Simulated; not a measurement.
**Zr on a Si site in SiC**

Level of theory: DFT PBE, scalar-relativistic, plane waves, PAW. Run with 420 eV cutoff, 2×2×2 k-mesh, shifted by half a step, Gaussian smearing of 0.01 eV, collinear spin in charge +1, -1 alone.

Host crystal, relaxed:

```xyz
2
Lattice="0.0000 2.1899 2.1899 2.1899 0.0000 2.1899 2.1899 2.1899 0.0000" Properties=species:S:1:pos:R:3 pbc="T T T"
Si    1.0949    1.0949    1.0949
C     0.0000    0.0000    0.0000
```

Supercell of 32 atoms, rows in host cell vectors: 3 -1 -1; -1 3 -1; -1 -1 3. Atoms relax at the host's cell from a start displaced at random by 0.05 Å near the defect, so other minima may exist. The cell is small, so energies carry finite-size errors of tenths of an eV. The host's Kohn–Sham gap is 1.37 eV.

Defect: Zr on a Si site, charge +1.

Command:

```bash
dft run input.yaml --threads 4 --pin off --max-ram 10240MiB --backend cpu --events-out ev --progress --plain --runs-dir out
```

The input:

```yaml
crystal:
  lattice:
    - [-4.3797259407, 4.3797259407, 4.3797259407]
    - [4.3797259407, -4.3797259407, 4.3797259407]
    - [4.3797259407, 4.3797259407, -4.3797259407]
  atoms:
    - { symbol: Zr, position: [0.2513912463, 0.4987698863, 0.0026492026], spin: 0.2 }
    - { symbol: Si, position: [0.2491368443, 0.7540274547, 0.7482992546] }
    - { symbol: Si, position: [0.2491375255, -0.0002056497, 0.5001015881] }
    - { symbol: Si, position: [0.5033700807, 0.2479901515, 0.0001022023] }
    - { symbol: Si, position: [0.2491367896, 0.2479939364, 0.2543377621] }
    - { symbol: Si, position: [0.5033666319, 0.4997923166, 0.7482961905] }
    - { symbol: Si, position: [0.5009401629, 0.7515966985, 0.5061394699] }
    - { symbol: Si, position: [0.7491372316, -0.0002078083, 0.0001018657] }
    - { symbol: Si, position: [0.500938521, 0.0058285112, 0.251900255] }
    - { symbol: Si, position: [0.7431048752, 0.2455602927, 0.7458663123] }
    - { symbol: Si, position: [0.7491358454, 0.4997928638, 0.5001017175] }
    - { symbol: Si, position: [-0.0026611083, 0.7540283854, 9.91504e-05] }
    - { symbol: Si, position: [0.7551757146, 0.7515989765, 0.251906202] }
    - { symbol: Si, position: [-0.0051036961, -0.0062445588, 0.7458604696] }
    - { symbol: Si, position: [-0.0050989043, 0.2455593769, 0.4940664447] }
    - { symbol: Si, position: [-0.0026657761, 0.4997902728, 0.254334763] }
    - { symbol: C, position: [0.5241066442, 0.4998555041, 0.0008042098], spin: 0.2 }
    - { symbol: C, position: [0.5009069129, 0.7515626053, 0.7543186096] }
    - { symbol: C, position: [0.4949219161, -0.0026515652, 0.4976543026] }
    - { symbol: C, position: [0.7515843034, 0.2480182002, 0.0001004416] }
    - { symbol: C, position: [0.5009065142, 0.2540106962, 0.2518727497] }
    - { symbol: C, position: [0.7515850122, 0.4997948979, 0.7483283503] }
    - { symbol: C, position: [0.7466869343, 0.7455730021, 0.4976521848] }
    - { symbol: C, position: [-0.002632702, 0.0022414226, 9.8672e-05] }
    - { symbol: C, position: [0.7466908706, -0.0026511778, 0.245885513] }
    - { symbol: C, position: [-0.0299054482, 0.223034309, 0.7230272958], spin: 0.2 }
    - { symbol: C, position: [-0.0026338236, 0.4997932505, 0.5025491878] }
    - { symbol: C, position: [0.2453768498, 0.7762119231, -0.0047613633], spin: 0.2 }
    - { symbol: C, position: [0.0033583587, 0.7515651993, 0.251873753] }
    - { symbol: C, position: [0.249133546, 0.0022382942, 0.7483294933] }
    - { symbol: C, position: [0.249135043, 0.2480230314, 0.5025473922] }
    - { symbol: C, position: [0.2464333022, 0.4991136801, 0.2797577171], spin: 0.2 }
  host:
    lattice:
      - [0.0, 2.1898629703, 2.1898629703]
      - [2.1898629703, 0.0, 2.1898629703]
      - [2.1898629703, 2.1898629703, 0.0]
    atoms:
      - { symbol: Si, position: [0.25, 0.25, 0.25] }
      - { symbol: C, position: [0.0, 0.0, 0.0] }
total_charge: 1
basis:
  ecutwfc: 420
  xc_grid: 2
kpoints:
  mp_grid: { grid: [2, 2, 2], shift: [0.5, 0.5, 0.5] }
hamiltonian:
  xc: pbe
scf:
  occupations: { method: gaussian, width: 0.01 }
output:
  forces: true
  stress: false
  eigenvalues: true
  populations: true
  charged_corrections:
    defect_position: [0.25, 0.5, 0.0]
    epsilon: [[10.3878, 0.0, 0.0], [0.0, 10.3878, 0.0], [0.0, 0.0, 10.3878]]
magnetization:
  spin_polarized: true
relax:
  adjacent_minimum: "off"
  f_tol: 0.025
  max_steps: 45
```

From the output:

```
Warning: RAYON_NUM_THREADS=4 ignored (pool sized by the plan → 4); use --threads N
Crystal: 32 atoms, lattice volume = 336.048 Å³
Basis set: ecut = 420 eV, 6603 PW (Γ), exchange–correlation on 108×108×108 points (8 copies of the dense FFT grid, shifted against one another)
Bands: 100, of which v1, the nominal top of the filled ones, is band 68 counted from 1 (67 counted from 0)
Symmetry: 1 space group operations
Space group: P1 (ITA 1), of the structure as read, at distance tolerance 7.0e-5 Å
k-points: 4 of 8 (time reversal used)
relax step   1: F+E_penalty+E_count = -17749.94567377 eV  Δ(F+E_penalty+E_count) = +0.000e0 eV  max|allowed force component| = 7.234e-1 eV/Å  Δτ_max = 0.0000 Å
relax step   2: F+E_penalty+E_count = -17749.99809202 eV  Δ(F+E_penalty+E_count) = -5.242e-2 eV  max|allowed force component| = 3.730e-1 eV/Å  Δτ_max = 0.0313 Å
relax step   3: F+E_penalty+E_count = -17750.01854657 eV  Δ(F+E_penalty+E_count) = -2.045e-2 eV  max|allowed force component| = 1.752e-1 eV/Å  Δτ_max = 0.0696 Å
relax step   4: F+E_penalty+E_count = -17749.98877623 eV  Δ(F+E_penalty+E_count) = +2.977e-2 eV  max|allowed force component| = 3.970e-1 eV/Å  Δτ_max = 0.0876 Å
relax step   5: F+E_penalty+E_count = -17750.02606774 eV  Δ(F+E_penalty+E_count) = -7.521e-3 eV  max|allowed force component| = 9.415e-2 eV/Å  Δτ_max = 0.0237 Å
relax step   6: F+E_penalty+E_count = -17750.02744022 eV  Δ(F+E_penalty+E_count) = -1.372e-3 eV  max|allowed force component| = 3.993e-2 eV/Å  Δτ_max = 0.0100 Å
relax step   7: F+E_penalty+E_count = -17750.02770973 eV  Δ(F+E_penalty+E_count) = -2.695e-4 eV  max|allowed force component| = 1.948e-2 eV/Å  Δτ_max = 0.0023 Å
SCF converged after 6 iterations
Free energy (F): -17750.027710 eV
E sigma→0 (E₀):  -17750.027710 eV
Fermi energy:    9.605993 eV
```

The relaxation gained 0.08 eV in 7 steps. The run took 110 s on 4 threads of Arm Neoverse V1, with other jobs on the host, peak memory 1.1 GiB.